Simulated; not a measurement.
**SiGe: from supercell energies to defect levels (Sn on the Ge site)**

These are results of DFT PBE, scalar-relativistic, plane waves, PAW, not measurements. Run with 420 eV cutoff, 2×2×2 k-mesh, shifted by half a step, Gaussian smearing of 0.01 eV, collinear spin in charge +1, -1 alone.

Host crystal, relaxed:

```yaml
crystal:
  lattice:
    - [0.00000, 2.79912, 2.79912]
    - [2.79912, 0.00000, 2.79912]
    - [2.79912, 2.79912, 0.00000]
  atoms:
    - { symbol: Si, position: [0.00000, 0.00000, 0.00000] }
    - { symbol: Ge, position: [0.75000, 0.75000, 0.75000] }
```

The Sn on the Ge site was set at (0.750, 0.750, 0.750) of the host cell, in a supercell of 32 sites (702 Å³), relaxed at fixed cell in each charge q. The host's Kohn–Sham gap is 0.61 eV and its static dielectric constant 15.2 (mean). For each charge: the supercell's free energy over the neutral one with q electrons exchanged at the valence band top, F(q) − F(0) + qE_v; the image-charge term; and the term that aligns the potential far from the defect with the host's.

```csv
q,F(q) − F(0) + qE_v (eV),image charge (eV),alignment (eV)
+1,0.493,0.154,0.140
0,0.000,0.000,0.000
-1,0.772,0.154,-0.217
```

Problem. Add the terms and find the levels between neighbouring charges, ε(q/q′) = [A(q′) − A(q)]/(q − q′), with and without the two corrections.

Solution. A(q): 0.787 eV for +1, 0.000 eV for 0, 0.709 eV for -1.
```json
{"level": "(+1/0)", "corrected (eV over E_v)": "-0.79", "uncorrected (eV)": "-0.49"}
{"level": "(0/-1)", "corrected (eV over E_v)": "0.71", "uncorrected (eV)": "0.77"}
```

As a check, a point charge in a simple cubic cell of this volume has q²αe²/(2εL) = 0.152 q² eV (e² = 14.40 eV Å, α = 2.837, L = 8.89 Å); the shape of the real cell can change it somewhat. The term grows as q², so it pushes donor levels down and acceptor levels up. The program doubts the alignment for q = +1, -1, so levels beside it are uncertain by about that term.

Problem. Which of these charges is lowest with the Fermi level at the valence band top, at mid-gap and at the conduction band bottom?

Solution. The line A(q) + qE_F that lies lowest gives the charge: 0 at E_F = 0.00 eV, 0 at E_F = 0.30 eV, 0 at E_F = 0.61 eV. (+1/0) and (0/-1) fall outside this Kohn–Sham gap, so the change of charge isn't reached within it; the real gap is usually wider and may hold a localised level, while a level that comes from a carrier in the host's bands only marks the band edge and moves with it. In charge +1, -1 the cell has partly filled levels, from a carrier spread over the host's bands, a defect level that the small cell broadens into a band, or a degenerate defect level that the symmetric start can't split, so the levels beside it are doubtful. In charge +1 the extra carrier may sit in the host's bands, sampled away from their edge; a term of -0.79 eV would put the level beside it at that edge (it also undoes corrections that don't apply to a spread carrier) and isn't included above. In charge -1 the extra carrier may sit in the host's bands, sampled away from their edge; a term of -0.10 eV would put the level beside it at that edge (it also undoes corrections that don't apply to a spread carrier) and isn't included above. Charges beyond those computed could lie lower near the band edges.

Problem. The neutral defect forms at 0.51 eV with atoms taken from and returned to the elements. What are the formation energies at those three Fermi levels, and what share of sites would hold the defect at 1200 K with E_F at mid-gap, if the host still stood at that temperature?

Solution. E_f = E_f(0) + A(q) + qE_F = 0.51, 0.51, 0.51 eV. In the dilute limit the share is exp(−E_f/k_BT) = exp(−0.509/0.1034) = 7.3×10⁻³, leaving out degeneracy and vibrational entropy. Both elements stand at their elemental potentials, a limit that the host or competing compounds often put out of reach. The small cell and the narrow Kohn–Sham gap leave errors of tenths of an eV or more, which change the share by orders of magnitude.

Time and hardware: 7 of the runs behind this (inputs of 2 to 32 atoms) needed 1.4 to 99 s of wall time each (median 7.3 s), on 1 to 4 threads (processor not recorded). Of these: PBE single point, 7.3 s on 4 threads; PBE relaxation (3 runs), 51 to 99 s each on 4 threads. Launch command of the longest: `dft run input.yaml --threads 4 --pin off --max-ram 6144MiB --backend cpu --events-out ev --progress --plain --runs-dir out`. The times give a sense of scale, and aren't a controlled comparison. The program was a development build.
